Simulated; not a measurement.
Crystal: Cu3Sn.

```
CELL_PARAMETERS angstrom
0.00000 3.08303 3.08303
3.08303 0.00000 3.08303
3.08303 3.08303 0.00000
ATOMIC_POSITIONS crystal
Sn 0.00000 0.00000 0.00000
Cu 0.25000 0.25000 0.25000
Cu 0.75000 0.75000 0.75000
Cu 0.50000 0.50000 0.50000
```

The cell comes from a database or a generator and needn't be the stable form of this composition.

| Quantity | Value |
| --- | --- |
| Program | unnamed code |
| Task | single point |
| Functional | PBEsol |
| Potentials or basis | built-in PAW |
| Cutoff | 420 eV (not typed: the program's choice for these potentials) |
| k mesh | 8 × 8 × 8 |
| Occupations | fermi-dirac, width 0.05 eV |
| Spin | no spin polarisation |

On this cell: pressure -6.1 GPa; largest force zero by symmetry; band gap on the k mesh none (metal or under the smearing width).

The same run follows on a disturbed copy (atoms moved at random, drawn with an rms of 0.05 Å):

```
Sn Cu
1.0
     0.00000    3.08303    3.08303
     3.08303    0.00000    3.08303
     3.08303    3.08303    0.00000
Sn Cu
1 3
Direct
  0.00464 0.98520 0.01390
  0.26398 0.23585 0.25212
  0.75773 0.75408 0.73869
  0.49784 0.49050 0.49727
```

**Question.** What does the disturbed cell give?

**Answer.** The energy (extrapolated to zero smearing) moves by +5.4 meV/atom; pressure -5.8 GPa; largest force 0.442 eV/Å; band gap on the k mesh none (metal or under the smearing width).

Forces in eV/Å, atoms in the order of the input:
```
Sn  -0.217 -0.248  0.295
Cu   0.076 -0.014 -0.132
Cu   0.106  0.186 -0.251
Cu   0.036  0.076  0.089
```

Stress tensor (GPa, compression positive):
```
-5.73  0.35 -0.54
 0.35 -5.72  0.00
-0.54  0.00 -5.85
```

Caveats: the PAW data sets come from PBE, with cores solved anew for the run's functional, which leaves a small shift of forces and pressure.

Of two timed runs behind this (PBEsol single point; inputs of 4 atoms), the shorter took 4 s of wall time and the longer 34 s, on one thread of Intel Xeon at 2.3 GHz. Launch command: `dft run input.yaml --threads 1 --pin off --max-ram 3584MiB --backend cpu --events-out ev --progress --plain --runs-dir out`. The hosts were shared, and the program was a development build.
